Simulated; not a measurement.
Ga2O3:

```
Ga O
1.0
     2.49125    1.43832    4.47767
    -2.49125    1.43832    4.47767
     0.00000   -2.87665    4.47767
Ga O
4 6
Direct
  0.32754 0.37303 0.43393
  0.12269 0.19965 0.13099
  0.65757 0.66816 0.60678
  0.81180 0.86061 0.86442
  0.57197 0.93750 0.25977
  0.29310 0.54461 0.89917
  0.96916 0.19729 0.57532
  0.48827 0.00283 0.76204
  0.74937 0.42509 0.02939
  0.00853 0.79124 0.43819
```

Program: an electronic-structure code. Alike in all runs: potentials or basis built-in PAW; no spin polarisation; cell as given; smearing fermi-dirac 0.05 eV.

**Question.** Order these runs on this cell by their band gap on the k mesh, lowest first.
A. level PBE; k mesh 7 × 7 × 7; cutoff (eV) 250
B. level PBE; k mesh 4 × 4 × 4; cutoff (eV) 420
C. level r2SCAN; k mesh 7 × 7 × 7; cutoff (eV) 500; points for each segment of the path 10

**Answer.** A (1.63 eV), B (1.82 eV), C (2.42 eV).

Caveats: forces of over 1 eV/Å show positions far from the minimum, so gaps and moduli don't describe the material at rest; odd divisions of the mesh miss points on the zone boundary, where band edges often lie, so the gap on the mesh can be too wide (some runs); the cutoff lies under the one recommended for these potentials (some runs).

A k mesh can miss the band edges, odd and even meshes differently.

Wall times with 10 atoms in the input: PBE single point (2 runs), 14 to 32 s each; r2SCAN band structure, 2.7 min. They ran on 4 threads of Intel Xeon at 2.5 GHz (Skylake/Cascade Lake). This isn't a like-for-like benchmark. The hosts were shared, so the times are rough. The program was a development build.
